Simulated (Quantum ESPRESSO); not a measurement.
# CrN (P-6m2) in Quantum ESPRESSO: further runs

Runs on CrN. Level: PBEsol. Tasks: relaxation of cell and atoms.

All numbers are computed with Quantum ESPRESSO 7.5; they aren't measurements. Logs are shortened: lines on timing, memory, paths and dates and some standing lists are left out, and cuts for length are marked.

## (1) The structure

Symmetry: P-6m2, No. 187, hexagonal system. Conventional cell: a = 2.672 Å, b = 2.672 Å, c = 2.579 Å, α = 90.00°, β = 90.00°, γ = 120.00°. Around Cr (site symmetry -6m2) lie 6 N at 2.01 Å. N (site symmetry -6m2) is surrounded by 6 Cr at 2.01 Å.

The cell comes from a database or a generator and needn't be the stable form of this composition.

## (2) Relaxation of cell and atoms, PBEsol, collinear spin, ferromagnetic start, target pressure 5 GPa, at which the enthalpy is minimised

The input, pw.in:

```
&CONTROL
  calculation = 'vc-relax'
  prefix = 'pwscf'
  outdir = './tmp'
  pseudo_dir = './pseudo'
  tprnfor = .true.
  tstress = .true.
  disk_io = 'low'
  nstep = 40
  forc_conv_thr = 0.0004
  etot_conv_thr = 1d-05
/
&SYSTEM
  ibrav = 0
  A = 2.67178567
  nat = 2
  ntyp = 2
  ecutwfc = 52
  ecutrho = 414
  nbnd = 19
  occupations = 'smearing'
  smearing = 'fd'
  degauss = 0.00367493
  nspin = 2
  starting_magnetization(1) = 0.2143
  starting_magnetization(2) = 0
/
&ELECTRONS
  conv_thr = 4d-10
  electron_maxstep = 120
  mixing_beta = 0.3
/
&IONS
  ion_dynamics = 'bfgs'
/
&CELL
  cell_dynamics = 'bfgs'
  press = 50
  press_conv_thr = 0.3
/
ATOMIC_SPECIES
Cr    51.9961 cr_pbesol_v1.5.uspp.F.UPF
N     14.0070 n_pbesol_v1.2.uspp.F.UPF
CELL_PARAMETERS alat
   0.9999999990    0.0000000000    0.0000000000
  -0.4999999995    0.8660254029    0.0000000000
   0.0000000000    0.0000000000    0.9652507344
ATOMIC_POSITIONS alat
Cr     0.4999999995    0.2886751343    0.4826253672
N     -0.0000000001    0.5773502686    0.0000000000
K_POINTS automatic
11 11 10 0 0 0
```

Potentials or basis: GBRV 1.5 PBEsol.

On the command line:

```
$ OMP_NUM_THREADS=1 mpirun -n 2 pw.x -nk 2 -in pw.in > pw.out
```

pw.out:

```text
This program is part of the open-source Quantum ESPRESSO suite
     for quantum simulation of materials; please cite
[... 13 lines left out ...]
     --------------------
     sticks:   dense  smooth     PW     G-vecs:    dense   smooth      PW
     Sum         733     367    121                15379     5465    1021

     Using Slab Decomposition

     bravais-lattice index     =            0
     lattice parameter (alat)  =       5.0489  a.u.
     unit-cell volume          =     107.5901 (a.u.)^3
     number of atoms/cell      =            2
     number of atomic types    =            2
     number of electrons       =        19.00
     number of Kohn-Sham states=           19
     kinetic-energy cutoff     =      52.0000  Ry
     charge density cutoff     =     414.0000  Ry
     scf convergence threshold =      4.0E-10
     mixing beta               =       0.3000
     number of iterations used =            8  plain     mixing
     energy convergence thresh.=      1.0E-05
     force convergence thresh. =      4.0E-04
     press convergence thresh. =      3.0E-01
     Exchange-correlation= SLA  PW   PSX  PSC
                           (   1   4  10   8   0   0   0)
     nstep                     =           40

     celldm(1)=   5.048943  celldm(2)=   0.000000  celldm(3)=   0.000000
     celldm(4)=   0.000000  celldm(5)=   0.000000  celldm(6)=   0.000000

     crystal axes: (cart. coord. in units of alat)
               a(1) = (   1.000000   0.000000   0.000000 )
               a(2) = (  -0.500000   0.866025   0.000000 )
               a(3) = (   0.000000   0.000000   0.965251 )

     reciprocal axes: (cart. coord. in units 2 pi/alat)
               b(1) = (  1.000000  0.577350 -0.000000 )
               b(2) = (  0.000000  1.154701  0.000000 )
               b(3) = (  0.000000 -0.000000  1.036000 )

     PseudoPot. # 1 for Cr read from file:
     cr_pbesol_v1.5.uspp.F.UPF
     Pseudo is Ultrasoft + core correction, Zval = 14.0
     Generated by new atomic code, or converted to UPF format
     Using radial grid of  857 points,  6 beta functions with:
                l(1) =   0
                l(2) =   0
                l(3) =   1
                l(4) =   1
                l(5) =   2
                l(6) =   2
     Q(r) pseudized with  8 coefficients,  rinner =    0.950   0.950   0.950
                                                       0.950   0.950

     PseudoPot. # 2 for N  read from file:
     n_pbesol_v1.2.uspp.F.UPF
     Pseudo is Ultrasoft + core correction, Zval =  5.0
     Generated by new atomic code, or converted to UPF format
     Using radial grid of  729 points,  4 beta functions with:
                l(1) =   0
                l(2) =   0
                l(3) =   1
                l(4) =   1
     Q(r) pseudized with  8 coefficients,  rinner =    0.900   0.900   0.900

     atomic species   valence    mass     pseudopotential
     Cr               14.00    51.99610     Cr( 1.00)
     N                 5.00    14.00700     N ( 1.00)

     Starting magnetic structure
     atomic species   magnetization
     Cr              0.214
     N               0.000

     12 Sym. Ops. (no inversion) found

   Cartesian axes

     site n.     atom                  positions (alat units)
         1        Cr     tau(   1) = (   0.5000000   0.2886751   0.4826254  )
         2        N      tau(   2) = (  -0.0000000   0.5773503   0.0000000  )

     number of k points=    96  Fermi-Dirac smearing, width (Ry)=  0.0037
                       cart. coord. in units 2pi/alat
        k(    1) = (   0.0000000   0.0000000   0.0000000), wk =   0.0008264
        k(    2) = (   0.0000000   0.0000000   0.1036000), wk =   0.0016529
        k(    3) = (   0.0000000   0.0000000   0.2072000), wk =   0.0016529
        k(    4) = (   0.0000000   0.0000000   0.3108001), wk =   0.0016529
        k(    5) = (   0.0000000   0.0000000   0.4144001), wk =   0.0016529
        k(    6) = (   0.0000000   0.0000000  -0.5180001), wk =   0.0008264
[... 88 lines left out ...]
        k(   95) = (   0.2727273   0.5773503   0.4144001), wk =   0.0099174
        k(   96) = (   0.2727273   0.5773503  -0.5180001), wk =   0.0049587

     Dense  grid:    15379 G-vectors     FFT dimensions: (  36,  36,  32)

     Smooth grid:     5465 G-vectors     FFT dimensions: (  24,  24,  24)

     Check: negative core charge=   -0.000004
     Generating pointlists ...
     new r_m :   0.3104 (alat units)  1.5672 (a.u.) for type    1
     new r_m :   0.3104 (alat units)  1.5672 (a.u.) for type    2

     Initial potential from superposition of free atoms

     starting charge      18.0000, renormalised to      19.0000

     negative rho (up, down):  4.681E-04 3.014E-04
     Starting wfcs are   14 randomized atomic wfcs +    5 random wfcs

     Self-consistent Calculation

     iteration #  1     ecut=    52.00 Ry     beta= 0.30
     Davidson diagonalization with overlap
     ethr =  1.00E-02,  avg # of iterations =  5.0

     negative rho (up, down):  4.802E-04 4.631E-04

     total energy              =    -195.08466863 Ry
     estimated scf accuracy    <       2.14280654 Ry

     total magnetization       =     1.00 Bohr mag/cell
     absolute magnetization    =     1.08 Bohr mag/cell

     iteration #  2     ecut=    52.00 Ry     beta= 0.30
     Davidson diagonalization with overlap
     ethr =  1.00E-02,  avg # of iterations =  1.7

     negative rho (up, down):  3.772E-04 4.825E-04

     total energy              =    -195.48314153 Ry
     estimated scf accuracy    <       0.46172161 Ry

     total magnetization       =     0.97 Bohr mag/cell
     absolute magnetization    =     1.45 Bohr mag/cell

     iteration #  3     ecut=    52.00 Ry     beta= 0.30
     Davidson diagonalization with overlap
     ethr =  2.43E-03,  avg # of iterations =  1.0

     negative rho (up, down):  2.565E-04 9.538E-04

     total energy              =    -195.56081338 Ry
     estimated scf accuracy    <       0.06840423 Ry

     total magnetization       =     0.93 Bohr mag/cell
     absolute magnetization    =     1.21 Bohr mag/cell

     iteration #  4     ecut=    52.00 Ry     beta= 0.30
     Davidson diagonalization with overlap
     ethr =  3.60E-04,  avg # of iterations =  2.2

     negative rho (up, down):  2.095E-04 8.191E-04

     total energy              =    -195.57062322 Ry
     estimated scf accuracy    <       0.04714671 Ry
[... 46 lines left out ...]
     total energy              =    -195.58909730 Ry
     estimated scf accuracy    <       0.00113539 Ry

     total magnetization       =     0.29 Bohr mag/cell
     absolute magnetization    =     0.41 Bohr mag/cell

     iteration #  9     ecut=    52.00 Ry     beta= 0.30
     Davidson diagonalization with overlap
     ethr =  5.98E-06,  avg # of iterations =  1.2

     negative rho (up, down):  3.117E-04 4.817E-04

     total energy              =    -195.58926026 Ry
     estimated scf accuracy    <       0.00041309 Ry

     total magnetization       =     0.25 Bohr mag/cell
     absolute magnetization    =     0.34 Bohr mag/cell

     iteration # 10     ecut=    52.00 Ry     beta= 0.30
     Davidson diagonalization with overlap
     ethr =  2.17E-06,  avg # of iterations =  1.3

     negative rho (up, down):  3.814E-04 4.138E-04

     total energy              =    -195.58837346 Ry
     estimated scf accuracy    <       0.00070884 Ry

     total magnetization       =     0.25 Bohr mag/cell
     absolute magnetization    =     0.34 Bohr mag/cell

[... 41 further cycles ...]
     iteration #  4     ecut=    52.00 Ry     beta= 0.30
     Davidson diagonalization with overlap
     ethr =  1.75E-04,  avg # of iterations =  2.1

     negative rho (up, down):  3.987E-04 3.987E-04

     total energy              =    -195.58516169 Ry
     estimated scf accuracy    <       0.01695582 Ry

     total magnetization       =     0.00 Bohr mag/cell
     absolute magnetization    =     0.00 Bohr mag/cell

     iteration #  5     ecut=    52.00 Ry     beta= 0.30
     Davidson diagonalization with overlap
     ethr =  8.92E-05,  avg # of iterations =  1.4

     negative rho (up, down):  3.884E-04 3.884E-04

     total energy              =    -195.58872365 Ry
     estimated scf accuracy    <       0.00765429 Ry

     total magnetization       =     0.00 Bohr mag/cell
     absolute magnetization    =     0.00 Bohr mag/cell

     iteration #  6     ecut=    52.00 Ry     beta= 0.30
     Davidson diagonalization with overlap
     ethr =  4.03E-05,  avg # of iterations =  1.1

     negative rho (up, down):  3.874E-04 3.874E-04

     total energy              =    -195.59014377 Ry
     estimated scf accuracy    <       0.00039967 Ry

     total magnetization       =     0.00 Bohr mag/cell
     absolute magnetization    =     0.00 Bohr mag/cell

     iteration #  7     ecut=    52.00 Ry     beta= 0.30
     Davidson diagonalization with overlap
     ethr =  2.10E-06,  avg # of iterations =  2.1

     negative rho (up, down):  3.869E-04 3.869E-04

     total energy              =    -195.59018527 Ry
     estimated scf accuracy    <       0.00000771 Ry

     total magnetization       =     0.00 Bohr mag/cell
     absolute magnetization    =     0.00 Bohr mag/cell
[... 37 lines left out ...]
     iteration # 11     ecut=    52.00 Ry     beta= 0.30
     Davidson diagonalization with overlap
     ethr =  1.71E-11,  avg # of iterations =  1.0

     negative rho (up, down):  3.867E-04 3.867E-04

     total energy              =    -195.59018561 Ry
     estimated scf accuracy    <          1.4E-10 Ry

     total magnetization       =     0.00 Bohr mag/cell
     absolute magnetization    =     0.00 Bohr mag/cell

     iteration # 12     ecut=    52.00 Ry     beta= 0.30
     Davidson diagonalization with overlap
     ethr =  7.37E-13,  avg # of iterations =  1.6

     negative rho (up, down):  3.867E-04 3.867E-04

     total energy              =    -195.59018561 Ry
     estimated scf accuracy    <          5.2E-12 Ry

     total magnetization       =     0.00 Bohr mag/cell
     absolute magnetization    =     0.00 Bohr mag/cell

     iteration # 13     ecut=    52.00 Ry     beta= 0.30
     Davidson diagonalization with overlap
     ethr =  1.00E-13,  avg # of iterations =  1.0

     negative rho (up, down):  3.867E-04 3.867E-04

     Magnetic moment per site  (integrated on atomic sphere of radius R)
     atom   1 (R=0.304)  charge= 10.9622  magn=  0.0000
     atom   2 (R=0.304)  charge=  4.3174  magn= -0.0000

     End of self-consistent calculation

     Number of k-points >= 100: set verbosity='high' to print the bands.

     the Fermi energy is    20.4220 ev

!    total energy              =    -195.59018561 Ry
     estimated scf accuracy    <          4.1E-13 Ry
     smearing contrib. (-TS)   =      -0.00081237 Ry
     internal energy E=F+TS    =    -195.58937323 Ry

     The total energy is F=E-TS. E is the sum of the following terms:
     one-electron contribution =     -51.05980297 Ry
     hartree contribution      =      38.66618338 Ry
     xc contribution           =     -27.70421772 Ry
     ewald contribution        =    -155.49153593 Ry

     total magnetization       =     0.00 Bohr mag/cell
     absolute magnetization    =     0.00 Bohr mag/cell

     convergence has been achieved in  13 iterations

     negative rho (up, down):  3.867E-04 3.867E-04

     Forces acting on atoms (cartesian axes, Ry/au):

     atom    1 type  1   force =     0.00000000    0.00000000    0.00000000
     atom    2 type  2   force =    -0.00000000   -0.00000000   -0.00000000

     Total force =     0.000000     Total SCF correction =     0.000000

     Computing stress (Cartesian axis) and pressure

     negative rho (up, down):  3.867E-04 3.867E-04
          total   stress  (Ry/bohr**3)                   (kbar)     P=       50.16
   0.00034144   0.00000000  -0.00000000           50.23        0.00       -0.00
   0.00000000   0.00034144   0.00000000            0.00       50.23        0.00
  -0.00000000  -0.00000000   0.00033998           -0.00       -0.00       50.01

=------------------------------------------------------------------------------=
   JOB DONE.
=------------------------------------------------------------------------------=
```

It took 1.9 min on 2 MPI ranks of Intel Xeon at 2.70GHz, shared host; peak memory 0.2 GiB.

Results:

```yaml
Free_energy: -2661.1400 eV
Relaxed_volume: 7.70 Å³/atom
Relaxed_cell: a = 2.635 Å, b = 2.635 Å, c = 2.562 Å, α = 90.00°, β = 90.00°, γ = 120.00°
Space_group_after_relaxing_to_0.05_Å: P-6m2 (No. 187)
Energy_change_on_relaxing_the_enthalpy_is_what_falls: -2.9 meV/atom
Ionic_steps: 5
Pressure_after_relaxing: 5.0 GPa
Band_gap_on_the_k_mesh: none (metal or under the smearing width)
Net_moment: 0.00 μB per cell
Absolute_moment: 0.00 μB per cell
Valence_electrons_inside_the_program's_atomic_spheres: Cr 10.96; N 4.32
```

The path:
```
step  energy change (eV)  largest force (eV/Å)  pressure (GPa)  volume (Å³)
   1              0.0000                0.0000           -7.79        15.94
   2              0.0307                0.0000           19.34        14.93
   3             -0.0065                0.0000            4.23        15.43
   4             -0.0059                0.0000            4.93        15.41
   5             -0.0058                0.0000            5.02        15.41
```

Final structure:
```
CELL_PARAMETERS angstrom
2.63536 0.00000 0.00000
-1.31768 2.28229 0.00000
0.00000 0.00000 2.56157
ATOMIC_POSITIONS crystal
Cr 0.66667 0.33333 0.50000
N 0.33333 0.66667 0.00000
```

Levels at points of the mesh, in eV from the Fermi level:
Spin up:
| k point | band 8 | band 9 | band 10 | band 11 | band 12 | band 13 |
| --- | --- | --- | --- | --- | --- | --- |
| (0.00, 0.00, 0.00) | -4.34 | -2.70 | 0.32 | 0.32 | 2.46 | 2.46 |
| (0.00, 0.00, -0.50) | -3.87 | -1.56 | -1.56 | 0.76 | 1.86 | 1.86 |
Spin down:
| k point | band 7 | band 8 | band 9 | band 10 | band 11 | band 12 | band 13 | band 14 |
| --- | --- | --- | --- | --- | --- | --- | --- | --- |
| (0.00, 0.00, 0.00) | -4.77 | -4.34 | -2.70 | 0.32 | 0.32 | 2.46 | 2.46 | 6.33 |
| (0.00, 0.00, -0.50) | -3.87 | -3.87 | -1.56 | -1.56 | 0.76 | 1.86 | 1.86 | 10.78 |

Caveat: the starting moments collapsed, and a magnetic state may lie lower.

(Continued in part 2 of 3.)
